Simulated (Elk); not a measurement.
Eigenvalues along a path: a virtual crystal with nuclear charges 41.00, 45.10

```
cell (Å)
  2.8420 0.0000 0.0000
  0.0000 2.8420 0.0000
  0.0000 0.0000 3.8090
atom  nuclear charge  fractional position
  1  41.00  0.0000 0.0000 0.0000
  2  45.10  0.5000 0.5000 0.5000
```

The cell is entry 2310202 of the Crystallography Open Database, unrelaxed.

Level of theory: DFT with PBEsol, scalar-relativistic, in Elk 11.2.3 (with local patches); a Γ-centred 11×11×8 k mesh, Fermi–Dirac smearing of 0.054 eV, R·Kmax = 7.5, lmax = 8, sphere radii Nb 2.48, Z=45.10 2.48 bohr, no spin polarisation. all-electron APW+lo with Dirac cores.

This run: nuclear charge of Rh moved to 45.1.

Fractional nuclear charges stand for the mean of neighbouring elements (virtual-crystal approximation).

Elk's basis wasn't converged run by run.

Path points, in fractions of the reciprocal vectors: Γ (0.000, 0.000, 0.000), X (0.000, 0.500, 0.000), M (0.500, 0.500, 0.000), Z (0.000, 0.000, 0.500), R (0.000, 0.500, 0.500), A (0.500, 0.500, 0.500). Levels in eV from the Fermi level; bands 9 to 20, counted from the lowest band of the run. The gap is zero.

```
# k(1/Å) point b9 b10 b11 b12 b13 b14 b15 b16 b17 b18 b19 b20
0.000 Γ -7.20 -5.59 -5.12 -2.40 -2.40 -1.01 -0.85 1.09 4.13 4.13 4.38 4.42
0.221 - -6.94 -5.42 -4.94 -2.52 -2.33 -0.98 -0.87 1.09 2.39 3.95 4.02 6.34
0.442 - -6.22 -5.02 -4.39 -2.79 -2.13 -1.28 -0.64 0.76 1.25 3.00 3.73 8.52
0.663 - -5.22 -4.48 -3.65 -3.07 -1.84 -1.61 -0.79 -0.51 1.89 2.08 3.33 7.75
0.884 - -4.32 -3.82 -3.25 -3.07 -1.87 -1.58 -1.35 -1.25 1.45 2.40 2.96 7.09
1.105 X -3.99 -3.29 -3.21 -3.06 -1.95 -1.65 -1.50 -1.46 1.23 2.41 2.82 7.20
1.382 - -3.66 -3.59 -3.59 -3.53 -2.96 -1.81 -0.26 0.03 1.10 2.89 2.95 7.15
1.658 - -4.58 -4.57 -4.22 -4.06 -2.28 -0.15 1.05 1.45 1.63 3.24 3.53 6.91
1.934 - -5.35 -5.25 -4.79 -4.77 -0.60 1.11 1.95 3.01 3.19 3.51 3.62 6.35
2.211 M -5.63 -5.48 -5.01 -5.01 0.36 1.25 3.30 3.30 3.63 3.63 3.78 6.05
2.471 - -5.39 -5.27 -4.86 -4.74 -0.41 0.84 2.32 3.00 3.20 3.58 3.64 6.39
2.732 - -4.93 -4.68 -4.45 -3.97 -1.80 -0.63 1.52 1.73 2.16 2.57 3.66 7.83
2.992 - -4.92 -4.33 -3.84 -3.12 -2.88 -1.77 0.61 0.88 1.35 1.76 3.73 9.63
3.253 - -5.88 -4.74 -4.19 -3.16 -2.13 -1.54 -0.14 0.54 1.20 2.42 3.87 9.06
3.514 - -6.84 -5.34 -4.88 -2.62 -2.26 -1.04 -0.80 1.09 2.08 3.76 4.04 6.68
3.774 Γ -7.20 -5.59 -5.12 -2.40 -2.40 -1.01 -0.85 1.09 4.13 4.13 4.38 4.42
3.980 - -6.97 -5.47 -5.03 -2.32 -2.32 -1.20 -0.83 0.84 3.76 3.76 3.84 4.34
4.187 - -6.32 -5.10 -4.77 -2.09 -2.09 -1.66 -0.77 0.11 2.65 2.96 2.96 4.22
4.393 - -5.45 -4.67 -4.44 -2.21 -1.82 -1.82 -0.97 -0.72 1.65 2.21 2.21 4.08
4.599 Z -4.94 -4.43 -4.24 -2.49 -1.69 -1.69 -1.61 -0.70 1.26 1.90 1.90 4.03
4.875 - -4.78 -4.27 -4.02 -2.49 -1.90 -1.80 -1.40 -1.13 1.72 2.15 2.36 3.84
5.152 - -4.89 -4.54 -2.97 -2.24 -2.08 -1.89 -1.58 -0.67 2.46 2.73 3.19 3.48
5.428 - -5.24 -4.98 -2.54 -2.45 -2.38 -0.98 -0.74 0.76 2.19 3.23 3.75 3.85
5.704 R -5.41 -5.16 -2.66 -2.53 -2.52 -0.46 0.86 0.97 1.56 3.14 4.11 4.23
5.925 - -5.17 -4.96 -2.85 -2.65 -2.42 -0.16 0.42 0.53 0.84 4.19 4.42 4.68
6.146 - -4.49 -4.46 -3.30 -2.98 -2.13 -1.02 -0.36 0.74 0.76 4.10 5.98 6.27
6.368 - -3.89 -3.78 -3.52 -3.33 -2.19 -1.73 -1.21 0.61 2.00 4.21 7.60 8.09
6.589 - -4.11 -3.55 -3.47 -2.98 -2.54 -1.79 -1.44 0.44 2.66 5.19 8.65 9.42
6.810 A -4.23 -3.58 -3.31 -3.31 -2.00 -2.00 -1.45 0.35 2.72 6.04 8.66 10.38
7.070 - -4.07 -3.62 -3.27 -3.04 -2.34 -2.20 -1.37 0.46 2.66 4.90 8.29 8.69
7.331 - -3.70 -3.65 -3.16 -2.79 -2.69 -2.35 -1.64 0.73 2.21 2.97 6.61 6.93
7.591 - -3.73 -3.36 -3.28 -3.05 -3.00 -1.89 -1.78 1.10 1.17 1.57 5.17 5.48
7.852 - -4.09 -3.82 -3.79 -2.83 -2.53 -1.92 -1.56 -0.28 1.50 1.73 4.02 4.13
8.112 - -4.71 -4.20 -4.12 -2.63 -1.91 -1.87 -1.27 -1.04 1.61 1.79 2.63 3.89
8.373 Z -4.94 -4.43 -4.24 -2.49 -1.69 -1.69 -1.61 -0.70 1.26 1.90 1.90 4.03
```

Cost: the Elk run behind this (2 atoms in its input) took 38 s on one thread of Intel Xeon Platinum 8259CL (Skylake/Cascade Lake). Launch command: `OMP_NUM_THREADS=1 elk`. The host was shared, so the time is rough.
